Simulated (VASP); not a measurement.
# GaAgS2 (I-42d) in VASP: a series of runs

The runs below take GaAgS2 through relaxation of cell and atoms, with PBEsol+rVV10, PBEsol.

All numbers are computed with VASP 6.6.1; they aren't measurements. Logs are shortened: lines on timing, memory, paths and dates and some standing lists are left out, and cuts for length are marked.

## Step 1: The crystal as given

The structure is tetragonal, space group I-42d (No. 122). The conventional cell has a = 5.754 Å, b = 5.754 Å, c = 10.295 Å, α = 90.00°, β = 90.00°, γ = 90.00°. Around Ag (site symmetry -4) lie 4 S at 2.60 Å. Ga (site symmetry -4) is surrounded by 4 S at 2.24 Å. S (site symmetry 2) is surrounded by 2 Ga at 2.24 Å.

## Step 2: Relaxation of cell and atoms, PBEsol+rVV10

Input file INCAR:

```
SYSTEM = GaAgS2
PREC = Accurate ; ENCUT = 600
EDIFF = 1E-6 ; ISMEAR = -1
SIGMA = 0.05 ; LREAL = .FALSE.
LASPH = .TRUE. ; NELM = 60
ALGO = Normal ; ISIF = 3
LWAVE = .FALSE. ; LCHARG = .FALSE.
GGA = PS ; LUSE_VDW = .TRUE.
IVDW_NL = 2 ; BPARAM = 20.0
CPARAM = 0.0093 ; IBRION = 2
NSW = 60 ; EDIFFG = -0.01
```

Input file KPOINTS:

```
regular mesh
0
G
  5 5 5
  0 0 0
```

Input file POSCAR:

```
GaAgS2
1.0
   -2.8770000000      2.8770000000      5.1475000000
    2.8770000000     -2.8770000000      5.1475000000
    2.8770000000      2.8770000000     -5.1475000000
Ag Ga S
2 2 4
Direct
    0.7500000000      0.2500000000      0.5000000000
    0.0000000000      0.0000000000      0.0000000000
    0.2500000000      0.7500000000      0.5000000000
    0.5000000000      0.5000000000      0.0000000000
    0.1790000000      0.6250000000      0.0540000000
    0.8750000000      0.8210000000      0.4460000000
    0.5710000000      0.1250000000      0.9460000000
    0.3750000000      0.4290000000      0.5540000000
```

Potentials or basis: VASP PAW PBE potentials, release 64 (Ag, Ga_d, S).

Started as:

```
$ cat potpaw_PBE.64/Ag/POTCAR potpaw_PBE.64/Ga_d/POTCAR potpaw_PBE.64/S/POTCAR > POTCAR
$ mpirun -np 1 vasp_std > vasp.out
```

OUTCAR:

```text
SYSTEM = GaAgS2
   PREC = Accurate
   ENCUT = 600
   EDIFF = 1E-6
   ISMEAR = -1
   LREAL = .FALSE.
   LASPH = .TRUE.
   NELM = 60
   ISIF = 3
   GGA = PS
   IVDW_NL = 2
   BPARAM = 20.0
   IBRION = 2
   NSW = 60
   EDIFFG = -0.01

 ion  position               nearest neighbor table
   1  0.750  0.250  0.500-   5 2.60   6 2.60   8 2.60   7 2.60
   2  0.000  0.000  0.000-   8 2.60   5 2.60   7 2.60   6 2.60
   3  0.250  0.750  0.500-   5 2.24   6 2.24   7 2.24   8 2.24
   4  0.500  0.500  0.000-   5 2.24   6 2.24   7 2.24   8 2.24
   5  0.179  0.625  0.054-   3 2.24   4 2.24   2 2.60   1 2.60
   6  0.875  0.821  0.446-   3 2.24   4 2.24   2 2.60   1 2.60
   7  0.571  0.125  0.946-   3 2.24   4 2.24   1 2.60   2 2.60
   8  0.375  0.429  0.554-   3 2.24   4 2.24   1 2.60   2 2.60

  LATTYP: Found a body centered tetragonal cell.
 ALAT       =     5.7540000000
 C/A-ratio  =     1.7891901286

  Lattice vectors:

 A1 = (  -2.8770000000,   2.8770000000,   5.1475000000)
 A2 = (   2.8770000000,  -2.8770000000,   5.1475000000)
 A3 = (   2.8770000000,   2.8770000000,  -5.1475000000)

Analysis of symmetry for initial positions (statically):
=====================================================================
 Subroutine PRICEL returns:
 Original cell was already a primitive cell.

 Routine SETGRP: Setting up the symmetry group for a
 body centered tetragonal supercell.

 Subroutine GETGRP returns: Found  8 space group operations
 (whereof  4 operations were pure point group operations)
 out of a pool of 16 trial point group operations.

The static configuration has the point symmetry S_4 .
 The point group associated with its full space group is D_2d.

Analysis of symmetry for dynamics (positions and initial velocities):
=====================================================================
 Subroutine PRICEL returns:
 Original cell was already a primitive cell.

 Routine SETGRP: Setting up the symmetry group for a
 body centered tetragonal supercell.

 Subroutine GETGRP returns: Found  8 space group operations
 (whereof  4 operations were pure point group operations)
 out of a pool of 16 trial point group operations.

The dynamic configuration has the point symmetry S_4 .
 The point group associated with its full space group is D_2d.

 Subroutine INISYM returns: Found  8 space group operations
 (whereof  4 operations are pure point group operations),
 and found     1 'primitive' translations

----------------------------------------------------------------------------------------
[... 120 lines left out ...]
  Fermi-wavevector in a.u.,A,eV,Ry     =   1.228401  2.321342 20.530784  1.508970
  Thomas-Fermi vector in A             =   2.363328
   LORBIT       =      0    0 simple, 1 ext, 2 COOP (PROOUT), +10 PAW based schemes
   GGA     = PS    functional components
   LHFCALC =     F    Hartree Fock is set to
   AEXX    =    0.0000 exact exchange contribution
   IVDW_NL    =     2    kernel type
   BPARAM     =20.0000
   IVDW    =     0    specifies the selected vdW correction
   LEPSILON=     F    determine dielectric tensor
   LRPA    =     F    only Hartree local field effects (RPA)
 conjugate gradient relaxation of ions
 non-spin polarized calculation
  energy-cutoff  :      600.00
  volume of cell :      170.43
 maximum number of plane-waves:      5721
 NGX is ok and might be reduce to    54
   NGX = 27   NGY = 27   NGZ = 27

--------------------------------------- Ionic step        1  -------------------------------------------

 number of electron      72.0000009 magnetization

 Free energy of the ion-electron system (eV)
  ---------------------------------------------------
  ext. energy  EPLUGINS =         0.00000000
  ---------------------------------------------------
  free energy    TOTEN  =       -33.68356527 eV

  energy without entropy =      -33.68356510  energy(sigma->0) =      -33.68356518

------------------------ aborting loop because EDIFF is reached ----------------------------------------

  FORCE on cell =-STRESS in cart. coord.  units (eV):
  Direction    XX          YY          ZZ          XY          YZ          ZX
  --------------------------------------------------------------------------------------
  -------------------------------------------------------------------------------------
  Total       -0.3144256     -0.3144256      0.2008892      0.0000000      0.0000000      0.0000000
  in kB       -2.9559183     -2.9559183      1.8885618      0.0000000      0.0000000      0.0000000
  external PRESSURE =      -1.3410916 kB  Pullay stress =       0.0000000 kB
[... 71 lines left out ...]
--------------------------------------- Ionic step        3  -------------------------------------------

 number of electron      72.0000012 magnetization

 E-fermi :   4.5857     XC(G=0):  -9.9851

 val. band max:        4.1204642077   @ k =   0.0000   0.0000   0.0000
 cond. band min:       5.0171232651   @ k =   0.0000   0.0000   0.0000
 fundamental gap:      0.8966590574
 Fermi energy:         4.5857044328

 k-point     1 :       0.0000    0.0000    0.0000
  band No.  band energies     occupation
      1     -10.8635      2.00000
      2     -10.8583      2.00000
      3     -10.8583      2.00000
      4     -10.6649      2.00000
      5     -10.6475      2.00000
      6     -10.6475      2.00000
[... 852 lines left out ...]
  FREE ENERGIE OF THE ION-ELECTRON SYSTEM (eV)
  ---------------------------------------------------
  free  energy   TOTEN  =       -33.9661632371 eV

  energy  without entropy=      -33.9661601730  energy(sigma->0) =      -33.96616171

[... ionic steps 4 to 9 ...]

--------------------------------------- Ionic step       10  -------------------------------------------

 number of electron      72.0000011 magnetization

------------------------ aborting loop because EDIFF is reached ----------------------------------------
[... 79 lines left out ...]
--------------------------------------- Ionic step       12  -------------------------------------------

 number of electron      72.0000010 magnetization

 Free energy of the ion-electron system (eV)
  ---------------------------------------------------
  ext. energy  EPLUGINS =         0.00000000
  ---------------------------------------------------
  free energy    TOTEN  =       -33.98688007 eV

  energy without entropy =      -33.98687841  energy(sigma->0) =      -33.98687924

 E-fermi :   4.8195     XC(G=0): -10.0710

 val. band max:        4.3255749439   @ k =   0.0000   0.0000   0.0000
 cond. band min:       5.2840782994   @ k =   0.0000   0.0000   0.0000
 fundamental gap:      0.9585033555
 Fermi energy:         4.8194964914

 k-point     1 :       0.0000    0.0000    0.0000
  band No.  band energies     occupation
      1     -10.7073      2.00000
      2     -10.7073      2.00000
      3     -10.7057      2.00000
      4     -10.4977      2.00000
      5     -10.4796      2.00000
      6     -10.4796      2.00000
[... 852 lines left out ...]
  FREE ENERGIE OF THE ION-ELECTRON SYSTEM (eV)
  ---------------------------------------------------
  free  energy   TOTEN  =       -33.9868800720 eV

  energy  without entropy=      -33.9868784091  energy(sigma->0) =      -33.98687924

 reached required accuracy - stopping structural energy minimisation
```

OSZICAR:

```text
N       E                     dE             d eps       ncg     rms          rms(c)
DAV:   1     0.748917734380E+03    0.74892E+03   -0.35357E+04  1699   0.230E+03
DAV:   2     0.829022545501E+02   -0.66602E+03   -0.64480E+03  1668   0.631E+02
DAV:   3    -0.271814624256E+02   -0.11008E+03   -0.10657E+03  1796   0.181E+02
DAV:   4    -0.348639362719E+02   -0.76825E+01   -0.76168E+01  1954   0.515E+01
[... 116 lines left out ...]
DAV:   3    -0.339873395673E+02    0.11828E-02   -0.23642E-03  2277   0.412E-01    0.191E-01
DAV:   4    -0.339868848577E+02    0.45471E-03   -0.82522E-04  2140   0.254E-01    0.447E-02
DAV:   5    -0.339868804684E+02    0.43893E-05   -0.31807E-04  1674   0.149E-01    0.273E-02
DAV:   6    -0.339868802734E+02    0.19504E-06   -0.25218E-05  2255   0.407E-02    0.121E-02
DAV:   7    -0.339868800720E+02    0.20142E-06   -0.66265E-06  1827   0.196E-02
  12 F= -.33986880E+02 E0= -.33986879E+02  d E =-.462265E-03
```

Run time: 43 min. Hardware: 1 thread of Intel Xeon Platinum 8559C (Emerald Rapids), shared host; peak memory 1 GiB.

Results:

* Free energy: -33.9869 eV
* Relaxed volume: 20.79 Å³/atom
* Relaxed cell: a = 6.574 Å, b = 6.574 Å, c = 6.574 Å, α = 129.18°, β = 129.18°, γ = 74.71°
* Space group after relaxing (to 0.05 Å): I-42d (No. 122)
* Energy gained by relaxing: 37.9 meV/atom
* Ionic steps: 12
* Pressure after relaxing: 0.1 GPa
* Largest force after relaxing: 0.004 eV/Å
* Band gap on the k mesh: 0.96 eV, direct

Forces on the atoms (eV/Å):
```
Ag   0.000  0.000  0.000
Ag   0.000  0.000  0.000
Ga   0.000  0.000  0.000
Ga   0.000  0.000  0.000
S    0.000 -0.004  0.000
S    0.004  0.000  0.000
S    0.000  0.004  0.000
S   -0.004  0.000  0.000
```

The path:
| step | energy change (eV) | largest force (eV/Å) | pressure (GPa) | volume (Å³) |
| --- | --- | --- | --- | --- |
| 1 | 0.0000 | 1.1173 | -0.13 | 170.43 |
| 2 | -0.1910 | 0.6300 | -0.83 | 169.99 |
| 3 | -0.2826 | 0.0474 | -1.40 | 169.39 |
| 4 | -0.2883 | 0.0746 | 1.20 | 163.59 |
| 5 | -0.2978 | 0.0602 | 0.03 | 166.11 |
| 6 | -0.2978 | 0.0596 | -0.03 | 166.17 |
| 7 | -0.3000 | 0.0194 | 0.00 | 166.21 |
| 8 | -0.3014 | 0.0331 | 0.04 | 166.26 |
| 9 | -0.3015 | 0.0539 | 0.07 | 166.28 |
| 10 | -0.3026 | 0.0311 | -0.09 | 166.62 |
| 11 | -0.3029 | 0.0188 | -0.20 | 166.82 |
| 12 | -0.3033 | 0.0038 | 0.05 | 166.31 |

Final structure:
```
Ag Ga S
1.0
    -2.82075    2.82075    5.22568
     2.82075   -2.82075    5.22568
     2.82075    2.82075   -5.22568
Ag Ga S
2 2 4
Direct
  0.75000 0.25000 0.50000
  0.00000 0.00000 0.00000
  0.25000 0.75000 0.50000
  0.50000 0.50000 0.00000
  0.15669 0.62500 0.03169
  0.87500 0.84331 0.46831
  0.59331 0.12500 0.96831
  0.37500 0.40669 0.53169
```

Levels at points of the mesh, in eV from the valence-band top:
```tsv
k point	band 32	band 33	band 34	band 35	band 36	band 37	band 38	band 39	band 40	band 41
(0.00, 0.00, 0.00)	-1.99	-1.86	-0.26	-0.26	0.00	0.96	2.56	3.38	4.71	4.81
```

Caveat: the PAW data sets were made with another functional, which shifts forces and pressure a little.

## Step 3: Relaxation of cell and atoms, PBEsol

Changes to INCAR since step 2:

```diff
@@ -7,5 +7,3 @@
 LWAVE = .FALSE. ; LCHARG = .FALSE.
-GGA = PS ; LUSE_VDW = .TRUE.
-IVDW_NL = 2 ; BPARAM = 20.0
-CPARAM = 0.0093 ; IBRION = 2
+GGA = PS ; IBRION = 2
 NSW = 60 ; EDIFFG = -0.01
```

KPOINTS is that of step 2.

POSCAR is that of step 2.

Potentials or basis: VASP PAW PBE potentials, release 64 (Ag, Ga_d, S).

Started as:

```
$ cat potpaw_PBE.64/Ag/POTCAR potpaw_PBE.64/Ga_d/POTCAR potpaw_PBE.64/S/POTCAR > POTCAR
$ mpirun -np 1 vasp_std > vasp.out
```

OUTCAR:

```text
SYSTEM = GaAgS2
   PREC = Accurate
   ENCUT = 600
   EDIFF = 1E-6
   ISMEAR = -1
   LREAL = .FALSE.
   LASPH = .TRUE.
   NELM = 60
   ISIF = 3
   GGA = PS
   IBRION = 2
   NSW = 60
   EDIFFG = -0.01

 ion  position               nearest neighbor table
   1  0.750  0.250  0.500-   5 2.60   6 2.60   8 2.60   7 2.60
   2  0.000  0.000  0.000-   8 2.60   5 2.60   7 2.60   6 2.60
   3  0.250  0.750  0.500-   5 2.24   6 2.24   7 2.24   8 2.24
   4  0.500  0.500  0.000-   5 2.24   6 2.24   7 2.24   8 2.24
   5  0.179  0.625  0.054-   3 2.24   4 2.24   2 2.60   1 2.60
   6  0.875  0.821  0.446-   3 2.24   4 2.24   2 2.60   1 2.60
   7  0.571  0.125  0.946-   3 2.24   4 2.24   1 2.60   2 2.60
   8  0.375  0.429  0.554-   3 2.24   4 2.24   1 2.60   2 2.60

  LATTYP: Found a body centered tetragonal cell.
 ALAT       =     5.7540000000
[... 200 lines left out ...]
  in kB        1.5068028      1.5068028      6.5383728      0.0000000      0.0000000      0.0000000
  external PRESSURE =       3.1839928 kB  Pullay stress =       0.0000000 kB
[... 942 lines left out ...]
  FREE ENERGIE OF THE ION-ELECTRON SYSTEM (eV)
  ---------------------------------------------------
  free  energy   TOTEN  =       -34.9347796928 eV

  energy  without entropy=      -34.9347766251  energy(sigma->0) =      -34.93477816

[... ionic steps 4 to 10 ...]

--------------------------------------- Ionic step       11  -------------------------------------------

 number of electron      72.0000015 magnetization

 E-fermi :   4.7113     XC(G=0):  -9.9949
[... 914 lines left out ...]
--------------------------------------- Ionic step       13  -------------------------------------------

 number of electron      72.0000014 magnetization

 Free energy of the ion-electron system (eV)
  ---------------------------------------------------
  ext. energy  EPLUGINS =         0.00000000
  ---------------------------------------------------
  free energy    TOTEN  =       -34.97961257 eV

  energy without entropy =      -34.97961081  energy(sigma->0) =      -34.97961169

 E-fermi :   4.7423     XC(G=0): -10.0063

 val. band max:        4.2496127688   @ k =   0.0000   0.0000   0.0000
 cond. band min:       5.2038943481   @ k =   0.0000   0.0000   0.0000
 fundamental gap:      0.9542815793
 Fermi energy:         4.7422616206
[... 861 lines left out ...]
  FREE ENERGIE OF THE ION-ELECTRON SYSTEM (eV)
  ---------------------------------------------------
  free  energy   TOTEN  =       -34.9796125715 eV

  energy  without entropy=      -34.9796108115  energy(sigma->0) =      -34.97961169

 reached required accuracy - stopping structural energy minimisation
```

OSZICAR:

```text
N       E                     dE             d eps       ncg     rms          rms(c)
DAV:   1     0.748666277305E+03    0.74867E+03   -0.35369E+04  1699   0.230E+03
DAV:   2     0.812742237177E+02   -0.66739E+03   -0.64618E+03  1676   0.631E+02
DAV:   3    -0.282622362289E+02   -0.10954E+03   -0.10603E+03  1796   0.181E+02
DAV:   4    -0.358698552372E+02   -0.76076E+01   -0.75432E+01  1954   0.514E+01
[... 121 lines left out ...]
DAV:   2    -0.349797093203E+02    0.41933E-03   -0.24673E-03  1941   0.531E-01    0.821E-02
DAV:   3    -0.349796444628E+02    0.64858E-04   -0.19923E-04  2293   0.121E-01    0.496E-02
DAV:   4    -0.349796143650E+02    0.30098E-04   -0.62539E-05  2162   0.625E-02    0.117E-02
DAV:   5    -0.349796133559E+02    0.10090E-05   -0.20221E-05  1728   0.345E-02    0.756E-03
DAV:   6    -0.349796125715E+02    0.78442E-06   -0.14299E-06   951   0.859E-03
  13 F= -.34979613E+02 E0= -.34979612E+02  d E =-.376528E-03
```

Wall time 18 min (1 thread of Intel Xeon Platinum 8559C (Emerald Rapids), shared host); peak memory 0.53 GiB.

Results:

```
Free energy                            : -34.9796 eV
Relaxed volume                         : 20.93 Å³/atom
Relaxed cell                           : a = 6.594 Å, b = 6.594 Å, c = 6.594 Å, α = 129.26°, β = 129.26°, γ = 74.59°
Space group after relaxing (to 0.05 Å) : I-42d (No. 122)
Energy gained by relaxing              : 36.2 meV/atom
Ionic steps                            : 13
Pressure after relaxing                : 0.0 GPa
Largest force after relaxing           : 0.005 eV/Å
Band gap on the k mesh                 : 0.95 eV, direct
```

Forces in eV/Å, atoms in the order of the input:
```
Ag   0.000  0.000  0.000
Ag   0.000  0.000  0.000
Ga   0.000  0.000  0.000
Ga   0.000  0.000  0.000
S    0.000 -0.005  0.000
S    0.005  0.000  0.000
S    0.000  0.005  0.000
S   -0.005  0.000  0.000
```

Step by step:
```tsv
step	energy change (eV)	largest force (eV/Å)	pressure (GPa)	volume (Å³)
1	0.0000	1.1090	0.32	170.43
2	-0.1808	0.5912	-0.99	171.47
3	-0.2449	0.0766	-2.01	172.54
4	-0.2766	0.0727	1.02	164.95
5	-0.2843	0.0209	0.04	167.21
6	-0.2843	0.0183	-0.04	167.31
7	-0.2861	0.0017	0.02	167.32
8	-0.2884	0.0476	0.09	167.33
9	-0.2885	0.0657	0.11	167.33
10	-0.2893	0.0195	-0.21	167.98
11	-0.2894	0.0281	-0.14	167.86
12	-0.2897	0.0048	0.08	167.33
13	-0.2897	0.0046	0.01	167.48
```

Final structure:
```
Ag Ga S
1.0
    -2.82524    2.82524    5.24540
     2.82524   -2.82524    5.24540
     2.82524    2.82524   -5.24540
Ag Ga S
2 2 4
Direct
  0.75000 0.25000 0.50000
  0.00000 0.00000 0.00000
  0.25000 0.75000 0.50000
  0.50000 0.50000 0.00000
  0.15705 0.62500 0.03205
  0.87500 0.84295 0.46795
  0.59295 0.12500 0.96795
  0.37500 0.40705 0.53205
```

Levels at points of the mesh, in eV from the valence-band top:
```
           k point  band 34  band 35  band 36  band 37  band 38  band 39
(0.00, 0.00, 0.00)    -0.26    -0.26     0.00     0.95     2.61     3.41
```

Caveat: the PAW data sets were made with another functional, which shifts forces and pressure a little. As with any semilocal functional, this PBEsol gap is likely too small.
